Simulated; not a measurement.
**In2Pt (Damiaoite): further runs on the relaxed cell**

An exercise on one series of results from a longer session: the logs are not shown, and one member is left open.

Method: DFT PBE, scalar-relativistic, plane waves, PAW.

1 further run of the same task is left out (set aside as unsound or not needed).

### The starting structure

It takes space group Fm-3m (No. 225, cubic). Conventional cell: a = 6.477 Å, b = 6.477 Å, c = 6.477 Å, α = 90.00°, β = 90.00°, γ = 90.00°. Around In (site symmetry -43m) lie 4 Pt at 2.80 Å. Around Pt (site symmetry m-3m) lie 8 In at 2.80 Å.

Coordinates:

```xyz
3
Lattice="0.0000 3.2384 3.2384 3.2384 0.0000 3.2384 3.2384 3.2384 0.0000" Properties=species:S:1:pos:R:3 pbc="T T T"
In    1.6192    1.6192    1.6192
In    4.8576    4.8576    4.8576
Pt    0.0000    0.0000    0.0000
```

This cell was relaxed beforehand with the same method: volume 22.64 Å³/atom, gap on the mesh none (metal).

Set-up of the first run:

The input, input.yaml:

```yaml
crystal:
  lattice:
    - [0.0, 3.2383941476, 3.2383941476]
    - [3.2383941476, 0.0, 3.2383941476]
    - [3.2383941476, 3.2383941476, 0.0]
  atoms:
    - { symbol: In, position: [0.25, 0.25, 0.25] }
    - { symbol: In, position: [0.75, 0.75, 0.75] }
    - { symbol: Pt, position: [0.0, 0.0, 0.0] }
basis:
  ecutwfc: 420
kpoints:
  mp_grid: { grid: [12, 12, 12] }
  band_path:
    path:
      - [[0.0, 0.0, 0.0], [0.5, 0.0, 0.5], [0.625, 0.25, 0.625]]
      - [[0.375, 0.375, 0.75], [0.0, 0.0, 0.0], [0.5, 0.5, 0.5], [0.5, 0.25, 0.75], [0.5, 0.0, 0.5]]
    npoints: 14
hamiltonian:
  xc: pbe
scf:
  occupations: { method: gaussian, width: 0.1 }
  n_extra_bands: 7
output:
  forces: true
  stress: true
  eigenvalues: true
  populations: true
  dos: { projected: true, de: 0.02, nscf_kmesh: { grid: [18, 18, 18] } }
  bader: true
  write_density: true
  write_potential: true
  elf: true
  volumetric_format: npy
```

On the command line:

```sh
$ dft run input.yaml --threads 1 --pin off --max-ram 2560MiB --backend cpu --events-out ev --progress --plain --runs-dir out
```

Steps of the session up to this table: Static run: bands, density of states and charges; Back to the database's cell; The cell scaled to 0.97 of its volume; The cell scaled to 1.03 of its volume; Point at V/V0 = 0.94; Point at V/V0 = 1.06; The cell scaled to 0.91 of its volume; Point at V/V0 = 1.10; Point at V/V0 = 0.88.

One of the session's tables, all rows but one given; the rest of the session is left out.

It belongs to the step «Fit of the equation of state». 

```
volume (Å³/atom)  energy above the lowest point (meV/atom)  pressure (GPa)
          19.924                                     121.7           16.41
          20.603                                      63.8           11.08
          21.283                                         ?               ?
          21.962                                       6.1            3.00
          22.641                                       0.0           -0.02
          23.320                                       5.6           -2.49
          24.000                                      20.7           -4.48
          24.905                                      52.3           -6.55
```

Estimate the missing values for volume (Å³/atom) = 21.283.

Worked estimate for «energy above the lowest point (meV/atom)». A straight line through the neighbours (20.603, 63.8) and (21.962, 6.1) gives 63.8 + (6.1 − 63.8) × (21.283 − 20.603) / (21.962 − 20.603) = 34.9; a parabola fitted to 4 rows on both sides gives 26.3.

The run gave: energy above the lowest point (meV/atom): 26.3; pressure (GPa): 6.66. In «energy above the lowest point (meV/atom)» the line misses by +8.6 and the parabola by 0.0.

Wall-clock times with 3 atoms in the input, where recorded: PBE single point (9 runs), 2.6 to 26 s each on one thread of Intel Xeon 6975P-C (Granite Rapids); PBE cell relaxation, 35 s on one thread of Arm Neoverse V2. Each time covers all that its run computed. The hosts were shared, so the times are rough. The program was a development build.
